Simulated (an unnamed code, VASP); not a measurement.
## One calculation of GaN, two programs

```xyz
2
Lattice="0.0000 2.2535 2.2535 2.2535 0.0000 2.2535 2.2535 2.2535 0.0000" Properties=species:S:1:pos:R:3 pbc="T T T"
Ga   -0.2121   -0.2121    0.3000
N     3.3803    3.3803    3.3803
```

Alike in both runs: task single point; functional PBEsol; k mesh 10 × 10 × 10; occupations gaussian, width 0.05 eV; no spin polarisation.

```csv
,VASP,unnamed code
version,VASP 6.6.1,unnamed code
potentials or method,"VASP PAW PBE potentials, release 64 (Ga_d, N)","scalar-relativistic, plane waves, PAW"
plane-wave cutoff (eV),520,420
valence electrons in the cell,18,18
```

```csv
,VASP,unnamed code,unnamed code less VASP
gap on the k mesh at the Fermi level (eV),1.40,1.38,-0.013
least direct gap on the mesh (eV),1.40,1.38,-0.013
pressure (GPa),6.9,7.3,+0.43
largest component of the traceless stress (GPa),9.24,9.64,+0.395
rms of the force components (eV/Å),1.160,1.177,+0.0170
```

Atom by atom the forces differ by 0.017 eV/Å (rms over components).

Caveats: the PAW data sets were made with another functional, which shifts forces and pressure a little (VASP).
